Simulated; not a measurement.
**PtRh under changes of volume**

One of the cells (14.557 Å³/atom); the others are scaled copies at fixed shape and fractional positions:

```
Pt Rh
1.0
     1.37026    0.79112    4.47624
    -1.37026    0.79112    4.47624
     0.00000   -1.58224    4.47624
Pt Rh
1 1
Direct
  0.00000 0.00000 0.00000
  0.50000 0.50000 0.50000
```

The cell comes from a database or a generator and needn't be the stable form of this composition.

| Property | Result |
| --- | --- |
| Program | unnamed code |
| Functional | HSE06 |
| Potentials or basis | built-in PAW |
| Cutoff | 420 eV (not typed: the program's choice for these potentials) |
| k mesh | 6 × 6 × 6 |
| Occupations | fermi-dirac, width 0.05 eV |
| Spin | no spin polarisation |

```csv
volume (Å³/atom),energy over the lowest point (meV/atom),pressure (GPa)
13.684,?,?
13.975,6.00,6.6
14.266,0.00,0.3
14.557,4.72,-5.2
14.848,18.87,-10.0
15.140,41.23,-14.2
15.431,70.82,-17.9
```

Task: What does the run at 13.684 Å³/atom give?

Result: Energy over the lowest point 24.22 meV/atom; pressure 13.7 GPa.

Worked out: A Birch-Murnaghan fit of order 3 (a polynomial in V^(-2/3)) to the other rows has its minimum at 14.28 Å³/atom with B0 = V·E''(V) = 287 GPa and B' = 5.5 at fixed shape and positions, which overstates the stiffness. It gives 24.20 meV/atom at 13.684 Å³/atom, against the run's 24.22, and -dE/dV = 13.7 GPa, against 13.7.

Energies are extrapolated to zero smearing.

Caveats: all runs use coarse meshes; the PAW data sets come from PBE, with cores solved anew for the run's functional, which leaves a small shift of forces and pressure; the thresholds are loose for stress.

Run times: 7 timed runs behind this (HSE06 single point; inputs of 2 atoms) took 17 to 24 s of wall time each (median 20 s), on one NVIDIA H100 GPU, with 2 threads of AMD EPYC 7R13 (Zen 3). The hosts were shared with other jobs. The program was a development build.
